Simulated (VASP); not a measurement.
## KFeF3: relaxation of cell and atoms with RPBE+D3

The system is KFeF3.

```
Fe K F
1.0
     4.11980    0.00000    0.00000
     0.00000    4.11980    0.00000
     0.00000    0.00000    4.11980
Fe K F
1 1 3
Direct
  0.00000 0.00000 0.00000
  0.50000 0.50000 0.50000
  0.00000 0.00000 0.50000
  0.00000 0.50000 0.00000
  0.50000 0.00000 0.00000
```

* Program: VASP 6.6.1
* Task: relaxation of cell and atoms
* Functional: RPBE
* Dispersion: D3
* Potentials or basis: VASP PAW PBE potentials, release 64 (Fe, K_sv, F)
* Cutoff: 600 eV
* k mesh: 5 × 5 × 5
* Occupations: fermi-dirac, width 0.05 eV
* Spin: collinear spin, ferromagnetic start
* Starting moments: [3.0, 0.0, 0.0, 0.0, 0.0] μB
* Further INCAR settings: ALGO = Normal; EDIFF = 1e-07; IBRION = 2; EDIFFG = -0.005; NSW = 60; ISIF = 3

The relaxed volume is 14.85 Å³/atom. The relaxed cell is a = 4.203 Å, b = 4.203 Å, c = 4.203 Å, α = 90.00°, β = 90.00°, γ = 90.00° and the space group after relaxing (to 0.05 Å) is Pm-3m (No. 221). The energy gained by relaxing is 11.7 meV/atom. The ionic steps are 3 and the pressure after relaxing is 0.0 GPa. The band gap on the k mesh is none (metal or under the smearing width). The net moment is 4.00 μB per cell. The site moments are Fe +3.68; K -0.00; F +0.08 μB, the valence electrons inside the program's atomic spheres are Fe 6.56; K 7.60; F 6.10 and the dispersion energy per atom is -0.250 eV.

Step by step:
```
step  energy change (eV)  largest force (eV/Å)  pressure (GPa)  volume (Å³)
   1              0.0000                0.0000            4.59        69.92
   2             -0.0585                0.0000            0.18        74.05
   3             -0.0586                0.0000           -0.01        74.26
```

Final structure:
```xyz
5
Lattice="4.2032 0.0000 0.0000 0.0000 4.2032 0.0000 0.0000 0.0000 4.2032" Properties=species:S:1:pos:R:3 pbc="T T T"
Fe    0.0000    0.0000    0.0000
K     2.1016    2.1016    2.1016
F     0.0000    0.0000    2.1016
F     0.0000    2.1016    0.0000
F     2.1016    0.0000    0.0000
```

Levels at points of the mesh, in eV from the Fermi level:
Spin up:
```tsv
k point	band 18	band 19	band 20	band 21	band 22	band 23	band 24	band 25
(0.00, 0.00, 0.00)	-3.61	-3.61	-3.45	-3.45	1.32	5.44	5.44	7.25
```
Spin down:
| k point | band 13 | band 14 | band 15 | band 16 | band 17 | band 18 | band 19 | band 20 | band 21 | band 22 |
| --- | --- | --- | --- | --- | --- | --- | --- | --- | --- | --- |
| (0.00, 0.00, 0.00) | -5.23 | -5.07 | -5.07 | -5.07 | -0.31 | -0.31 | -0.31 | 0.80 | 0.80 | 1.81 |

Wall time 120 s on 1 thread of Intel(R) Xeon(R) Platinum 8488C (Sapphire Rapids) (shared host), peak memory 0.26 GiB.

Caveat: the PAW data sets were made with another functional, which shifts forces and pressure a little; a cell with one magnetic atom can't hold antiferromagnetic order, which such compounds often take; semilocal functionals often make such compounds metallic where correlation or magnetic order opens a gap, which also shifts bond lengths; pairwise dispersion overbinds metals, which lowers pressure and volume. With open d or f shells a metallic result of RPBE can be an artefact of self-interaction; +U or a hybrid may open a gap.
